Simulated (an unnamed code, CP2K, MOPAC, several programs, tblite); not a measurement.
## What each method gives for CaSnO₃ (R-3)

A 10-atom cell of CaSnO₃ started from a crystallographic database, relaxed with r2SCAN in the unnamed code, was computed with several methods. The symmetry is R-3 (No. 148, trigonal); conventional cell a = 5.503 Å, c = 15.298 Å, 13.37 Å³ an atom. Ca has 6 O at 2.29–2.46 Å; Sn has 6 O at 2.06–2.12 Å; O has 2 Sn at 2.06–2.12 Å and 2 Ca at 2.29–2.46 Å. No spin polarisation and no zero-point or thermal motion.

```
Ca Sn O
1.0
     2.75148    1.58857    5.09941
    -2.75148    1.58857    5.09941
     0.00000   -3.17714    5.09941
Ca Sn O
2 2 6
Direct
  0.63759 0.63759 0.63759
  0.36241 0.36241 0.36241
  0.84553 0.84553 0.84553
  0.15447 0.15447 0.15447
  0.79304 0.03553 0.44348
  0.03553 0.44348 0.79304
  0.44348 0.79304 0.03553
  0.20696 0.96447 0.55652
  0.96447 0.55652 0.20696
  0.55652 0.20696 0.96447
```

Gaps and times are for a single point on this cell; volume and bulk modulus come from each method's own relaxation or energy curve at fixed shape, which is too stiff where a cell has free coordinates or axes. Times are rough, from shared hosts (Arm Neoverse V1), and each method has its own mesh and cell size. A dagger marks a closed or tiny gap in a crystal that DFT finds insulating: a failure of the method or a wrong SCF state. A double dagger marks a value from a curve with shape and coordinates held. PM6 (MOPAC), PM7 (MOPAC), GFN1-xTB (tblite) treat a cluster of cells at its zone centre, which samples few k points: where these miss a band edge, the gap comes out too large for that reason alone. Gaps from k meshes are read at a limited set of points (mesh, symmetry points, PBE's band edges), so each method's own least gap may be somewhat smaller. xTB and the PM methods were fitted mostly to molecules, and can miss a solid's gap by electronvolts. Minimal bases can be far off for gaps. d marks a direct gap, i an indirect one (no mark: not told apart), a dash a value that wasn't computed or didn't pass its checks.

```json
{"method": "light PBE (260 eV, its own mesh)", "kind": "light plane-wave", "gap (eV)": "3.14 i", "own volume (Å³/atom)": "–", "bulk modulus (GPa)": "–", "atoms computed": "10", "processor time": "2.2 s"}
{"method": "PM6 (MOPAC)", "kind": "semi-empirical", "gap (eV)": "6.93", "own volume (Å³/atom)": "–", "bulk modulus (GPa)": "–", "atoms computed": "120", "processor time": "–"}
{"method": "PM7 (MOPAC)", "kind": "semi-empirical", "gap (eV)": "4.73", "own volume (Å³/atom)": "–", "bulk modulus (GPa)": "–", "atoms computed": "120", "processor time": "–"}
{"method": "GFN1-xTB (tblite)", "kind": "tight binding", "gap (eV)": "0.15†", "own volume (Å³/atom)": "–", "bulk modulus (GPa)": "–", "atoms computed": "120", "processor time": "–"}
{"method": "PBE", "kind": "semilocal", "gap (eV)": "3.21 i", "own volume (Å³/atom)": "13.81", "bulk modulus (GPa)": "137‡", "atoms computed": "10", "processor time": "20 s"}
{"method": "PBE/SZV (CP2K)", "kind": "small basis", "gap (eV)": "1.84 i", "own volume (Å³/atom)": "–", "bulk modulus (GPa)": "–", "atoms computed": "10", "processor time": "–"}
{"method": "r2SCAN", "kind": "semilocal", "gap (eV)": "3.79 i", "own volume (Å³/atom)": "13.37", "bulk modulus (GPa)": "158‡", "atoms computed": "10", "processor time": "46 s"}
{"method": "PBE/DZVP (CP2K)", "kind": "small basis", "gap (eV)": "3.21 i", "own volume (Å³/atom)": "14.16‡", "bulk modulus (GPa)": "127‡", "atoms computed": "10", "processor time": "–"}
```

Against r2SCAN (3.79 eV) and with closed or daggered gaps left aside, the nearest gap at the points sampled is that of PBE (-0.58 eV) and the farthest that of PM6 (MOPAC) (+3.14 eV). r2SCAN is only a yardstick of convenience: semilocal gaps usually lie below measured ones, which GLLB-SC and hybrids aim to mend.

Volumes against r2SCAN's: PBE +3.3 %.

Runs without a result: GFN2-xTB (tblite) (single point), GLLB-SC (GPAW) (single point).

Spin-orbit coupling is left out.
